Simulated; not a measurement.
# La₂O₃

Level of theory: DFT, PBE, scalar-relativistic, no spin polarisation; plane waves to 420 eV with PAW datasets, 6×6×8 k-mesh, Gaussian smearing of 0.05 eV; PAW files: the program's generated set soft_2.

```cif
data_structure
_symmetry_space_group_name_H-M 'P 1'
_symmetry_Int_Tables_number 1
_cell_length_a 6.3711
_cell_length_b 6.3711
_cell_length_c 3.2870
_cell_angle_alpha 90.000
_cell_angle_beta 90.000
_cell_angle_gamma 120.000
_cell_volume 115.55
loop_
_atom_site_label
_atom_site_type_symbol
_atom_site_fract_x
_atom_site_fract_y
_atom_site_fract_z
_atom_site_occupancy
La1 La 0.33333 0.66667 0.49998 1
La2 La 0.66667 0.33333 0.50002 1
O1 O 0.50003 0.50003 0.00000 1
O2 O 0.49997 0.00000 0.00000 1
O3 O 0.00000 0.49997 0.00000 1
```

The chain of runs began from a cell as deposited in COD, expanded in volume.

The geometry was relaxed with PBE and stays fixed; the gap of the first row includes a band path, the others are on their meshes. A negative pressure means that the level wants a smaller cell.

```json
{"level": "PBE", "k-mesh": "6×6×8", "gap (eV)": "1.62", "P (GPa)": "0.0", "f electrons (Löwdin)": "0.30", "rough cost (core-min)": "–"}
{"level": "LDA", "k-mesh": "6×6×8", "gap (eV)": "1.49", "P (GPa)": "-5.1", "f electrons (Löwdin)": "0.30", "rough cost (core-min)": "0.23"}
{"level": "HSE06", "k-mesh": "4×4×6", "gap (eV)": "2.85", "P (GPa)": "-1.8", "f electrons (Löwdin)": "0.23", "rough cost (core-min)": "3"}
{"level": "r²SCAN", "k-mesh": "6×6×8, 500 eV", "gap (eV)": "1.96", "P (GPa)": "-0.7", "f electrons (Löwdin)": "0.27", "rough cost (core-min)": "0.5"}
{"level": "PBE with spin–orbit coupling", "k-mesh": "6×6×8", "gap (eV)": "1.60", "P (GPa)": "0.0", "f electrons (Löwdin)": "0.29", "rough cost (core-min)": "1.7"}
```

(1) Give the gap and the pressure for PBEsol (6×6×8).

Answer:

(1) Gap 1.55 eV, pressure -3.0 GPa; cost of the order of 14 core-seconds.

**Reading the ladder.**

To first order a pressure P at this geometry moves the equilibrium volume by ΔV/V ≈ P/B0, with B0 = 84 GPa from PBE's equation of state: r²SCAN −0.74/84.0 = −0.9 %, about 22.9 Å³/atom; PBEsol −3.01/84.0 = −3.6 %, about 22.3 Å³/atom; LDA −5.12/84.0 = −6.1 %, about 21.7 Å³/atom; HSE06 −1.75/84.0 = −2.1 %, about 22.6 Å³/atom (from 23.11). These are estimates, not relaxations, and those over 6 % overshoot where the cell shrinks, since it stiffens.

The pressures rise from LDA over PBEsol to PBE. The gradient terms favour an uneven density and so weaken the binding; PBEsol's are smaller than PBE's, and LDA has none.

Spin–orbit coupling leaves the gap on the mesh nearly as it is, so the states at the edges carry little orbital momentum on heavy atoms, or both edges shift alike.

HSE06 widens the gap from 1.62 to 2.85 eV (meshes differ): its quarter of short-range exact exchange removes part of the self-interaction that holds occupied states too high in PBE.

Semilocal functionals underestimate band gaps, commonly by a third or more.

The hybrid's mesh is coarser. The hybrid's pressure is less tightly converged. Pressures are a third of the stress tensor's trace; costs are rough, on shared cores (AMD EPYC 7R13 Processor (Zen 3)).

Every level makes this lanthanum oxide an insulator, but even the HSE06 gap of 2.85 eV is far below that of the ordinary hexagonal A-type oxide. The functional accounts for only part of this, as the input structure is a different and much more open polymorph. Here lanthanum sits in trigonal prisms of six oxygens that share faces along c, which brings the cations within 3.2870 Å of each other, closer than in the metal. Overlap of the empty La 5d orbitals along these chains probably lowers the conduction band. Each oxygen has four La neighbours in one plane, leaving a 2p orbital perpendicular to it with little bonding to the cations, which may raise the valence edge.

The small f population fits formally f⁰ La³⁺, with some 4f character mixed into the O 2p bands or picked up by the projection, and is no sign of a filled f level. Vanishing PBE pressure shows only that the cell is balanced against volume change, not that this framework is stable against distortion or collapse to the denser A-type phase.
